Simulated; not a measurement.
Crystal: Mn3Si.

```
CELL_PARAMETERS angstrom
0.00000 2.86100 2.86100
2.86100 0.00000 2.86100
2.86100 2.86100 0.00000
ATOMIC_POSITIONS crystal
Mn 0.75000 0.75000 0.75000
Mn 0.25000 0.25000 0.25000
Mn 0.50000 0.50000 0.50000
Si 0.00000 0.00000 0.00000
```

```yaml
Program: an electronic-structure code
Task: relaxation of cell and atoms
Functional: revPBE
Dispersion: D4
Potentials_or_basis: built-in PAW
Cutoff: "420 eV (not typed: the program's choice for these potentials)"
k_mesh: 8 × 8 × 8
Occupations: fermi-dirac, width 0.05 eV
Spin: collinear spin, ferromagnetic start
Starting_moments: "[4.0, 4.0, 4.0, 0.0] μB"
```

At the start: volume 11.71 Å³/atom.

Where does the relaxation end?

It ends after 5 steps and the volume is 10.88 Å³/atom (-7.0 %); space group Fm-3m (No. 225, to 0.05 Å); moment 1.02 μB per cell.

Step by step:
| step | energy change (eV) | largest force (eV/Å) | volume (Å³) |
| --- | --- | --- | --- |
| 1 | 0.0000 | 0.0000 | 46.84 |
| 2 | -0.1358 | 0.0000 | 44.63 |
| 3 | -0.1543 | 0.0000 | 43.41 |
| 4 | -0.1545 | 0.0000 | 43.54 |
| 5 | -0.1530 | 0.0000 | 43.54 |

Final structure:
```yaml
crystal:
  lattice:
    - [0.00000, 2.79219, 2.79219]
    - [2.79219, 0.00000, 2.79219]
    - [2.79219, 2.79219, 0.00000]
  atoms:
    - { symbol: Mn, position: [0.75000, 0.75000, 0.75000] }
    - { symbol: Mn, position: [0.25000, 0.25000, 0.25000] }
    - { symbol: Mn, position: [0.50000, 0.50000, 0.50000] }
    - { symbol: Si, position: [0.00000, 0.00000, 0.00000] }
```

Caveat: the plane-wave basis is chosen anew once the cell has moved, so the energies of steps on either side of that aren't comparable; pairwise dispersion overbinds metals, which lowers pressure and volume; the PAW data sets come from PBE, with cores solved anew for the run's functional, which leaves a small shift of forces and pressure; the starting moments weren't kept.

Run time: the revPBE+D4 cell relaxation behind this (4 atoms in its input) took 14 s (wall time) on 2 threads of Intel Xeon Platinum 8488C (Sapphire Rapids), with a peak memory of 0.47 GiB. Launch command: `dft run input.yaml --threads 2 --pin off --max-ram 5632MiB --backend cpu --events-out ev --progress --plain --runs-dir out`. The host was shared with other jobs. The program was a development build.
